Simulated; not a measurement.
**Cs2O (R-3m): the equilibrium volume**

Aim: the volume at which the pressure of Cs2O (R-3m) vanishes.

Computed with an electronic-structure code (DFT PBEsol, scalar-relativistic, plane waves, PAW, unless a step's input says otherwise).

3 further runs of the same task are left out: 1 that didn't finish, 2 set aside as unsound or not needed. Runs told in other sessions of the task aren't counted.

### 1 Starting point

It takes space group R-3m (No. 166, trigonal). Conventional cell: a = 4.256 Å, b = 4.256 Å, c = 18.990 Å, α = 90.00°, β = 90.00°, γ = 120.00°. Around Cs (site symmetry 3m) lie 3 O at 2.86 Å. O (site symmetry -3m) is surrounded by 6 Cs at 2.86 Å.

As a file:

```cif
data_structure
_symmetry_space_group_name_H-M 'R-3m:H'
_symmetry_Int_Tables_number 166
_cell_length_a 4.2560
_cell_length_b 4.2560
_cell_length_c 18.9900
_cell_angle_alpha 90.000
_cell_angle_beta 90.000
_cell_angle_gamma 120.000
_cell_volume 297.89
loop_
_atom_site_label
_atom_site_type_symbol
_atom_site_symmetry_multiplicity
_atom_site_Wyckoff_symbol
_atom_site_fract_x
_atom_site_fract_y
_atom_site_fract_z
_atom_site_occupancy
Cs1 Cs 6 c 0.00000 0.00000 0.25600 1
O1 O 3 a 0.00000 0.00000 0.00000 1
```

### 2 At the starting volume

input.yaml

```yaml
crystal:
  lattice:
    - [2.1279987588, 1.2286006562, 6.3299989605]
    - [-2.1279987588, 1.2286006562, 6.3299989605]
    - [0.0, -2.4572013125, 6.3299989605]
  atoms:
    - { symbol: Cs, position: [0.256, 0.256, 0.256] }
    - { symbol: Cs, position: [0.744, 0.744, 0.744] }
    - { symbol: O, position: [0.0, 0.0, 0.0] }
basis:
  ecutwfc: 420
  ecutrho_ratio: 4
kpoints:
  mp_grid: { grid: [10, 10, 10] }
hamiltonian:
  xc: pbesol
scf:
  occupations: { method: gaussian, width: 0.05 }
output:
  forces: true
  stress: true
  eigenvalues: true
```

Started as:

```
> dft run input.yaml --threads 4 --pin off --max-ram 9216MiB --backend cpu --events-out ev --progress --plain --runs-dir out
```

Output (excerpt; [...] marks lines left out):

```text
Warning: RAYON_NUM_THREADS=4 ignored (pool sized by the plan → 4); use --threads N
[...]
Pseudopotentials: kind: paw
Pseudopotential: Cs, paw, valence charge 9, recommended cutoff 420 eV (normal), Cs.paw
Pseudopotential: O, paw, valence charge 6, recommended cutoff 420 eV (normal), O.paw
Functional definition: PBEsol
[...]
Crystal: 3 atoms, lattice volume = 99.297 Å³
Basis set: ecut = 420 eV, 1941 PW (Γ), FFT grids on a1−a3, a2−a3, a3, exchange–correlation on 60×60×96 points (8 copies of the dense FFT grid, shifted against one another)
Bands: 16, of which v1, the nominal top of the filled ones, is band 12 counted from 1 (11 counted from 0)
Symmetry: 12 space group operations
Space group: R-3m (ITA 166), of the structure as read, at distance tolerance 4.6e-5 Å
k-points: 116 of 1000
[...]
SCF iter   1: F=—  HF=-11733.085897 eV  |F-HF|=—  |Δ(HF+E_count)|=         —  Δρ=1.38e-2  dr2=2.36e-1  ethr=1.77e-3  ⟨swp⟩=7.8  Hψ=11356  notcnv=0
[...]
SCF iter   8: F=-11733.048850 eV  HF=-11733.048850 eV  |F-HF|=5.93e-9  |Δ(HF+E_count)|=   8.58e-9  Δρ=2.22e-6  dr2=8.54e-9  ethr=4.17e-10  ⟨swp⟩=4.0  Hψ=6124  notcnv=0
[...]
SCF converged after 8 iterations
Free energy (F): -11733.048850 eV
[...]
E sigma→0 (E₀):  -11733.048850 eV
Fermi energy:    6.643514 eV
[...]
--- Forces (eV/Å), atoms counted from 1 ---
  atom   1  Cs    -0.00000000    -0.00000000     0.15769051
  atom   2  Cs    -0.00000000     0.00000000    -0.15769051
  atom   3  O      0.00000000     0.00000000     0.00000000
[...]
--- Stress (GPa, compression-positive) ---
       -1.030537       0.000000       0.000000
        0.000000      -1.030537      -0.000000
        0.000000      -0.000000      -0.273476
  P = ⅓ Tr σ = -0.7782 GPa (-7.782 kbar)
--- Band table (eV; the first three rows and the last of 116) ---
  k-point 0: bands = ["-15.4957", "-15.1365", "-8.4767", "-2.8250", "-1.7988", "-1.7988", "-1.5433", "-1.5433", "-1.3860", "5.1522", "5.4802", "5.4802", "7.1704", "9.6816", "10.8271", "10.8271"]
[...]
```

Wall time 3.6 s (4 threads of Arm Neoverse V1, shared host); peak memory 0.48 GiB.

Read off: volume 33.099 Å³/atom, pressure -0.78 GPa, gap on the mesh 1.06 eV.

(Continued in part 2 of 2.)
